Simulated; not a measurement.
The system is In.

```
In
1.0
    -1.62547    1.62547    2.47370
     1.62547   -1.62547    2.47370
     1.62547    1.62547   -2.47370
In
1
Direct
  0.00000 0.00000 0.00000
```

```yaml
Program: an electronic-structure code
Task: relaxation of cell and atoms
Functional: HF
Potentials_or_basis: built-in PAW
Cutoff: "420 eV (not typed: the program's choice for these potentials)"
k_mesh: 6 × 6 × 6
Occupations: fermi-dirac, width 0.05 eV
Spin: no spin polarisation
```

At the start: volume 26.14 Å³/atom.

Question: How do energy, volume and symmetry change on relaxing?

Answer: It ends after 6 steps and the volume is 30.09 Å³/atom (+15.1 %); space group I4/mmm (No. 139, to 0.05 Å).

The path:
| step | energy change (eV) | largest force (eV/Å) | volume (Å³) |
| --- | --- | --- | --- |
| 1 | 0.0000 | 0.0000 | 26.14 |
| 2 | -0.0644 | 0.0000 | 28.65 |
| 3 | -0.0711 | 0.0000 | 29.75 |
| 4 | -0.0715 | 0.0000 | 30.08 |
| 5 | -0.0715 | 0.0000 | 30.09 |
| 6 | -0.0721 | 0.0000 | 30.09 |

Final structure:
```
In
1.0
    -1.68691    1.68691    2.64306
     1.68691   -1.68691    2.64306
     1.68691    1.68691   -2.64306
In
1
Direct
  0.00000 0.00000 0.00000
```

Caveat: the k mesh is coarse (spacing up to 0.46 Å⁻¹), so the values aren't converged, least of all with exact exchange; the volume moved by over 15 %; the plane-wave basis is chosen anew once the cell has moved, so the energies of steps on either side of that aren't comparable; the volume moved by +15 % from the deposited cell, more than functionals usually miss; the PAW data sets come from PBE, with cores solved anew for the run's functional, which leaves a small shift of forces and pressure.

Time and hardware: a run of the HF cell relaxation behind this took 66 s (wall time) on 2 threads of Arm Neoverse V2, with a peak memory of 0.81 GiB. The command was `dft run input.yaml --threads 2 --pin off --max-ram 5632MiB --backend cpu --events-out ev --progress --plain --runs-dir out`. The host was shared, so the time is rough. The program was a development build.
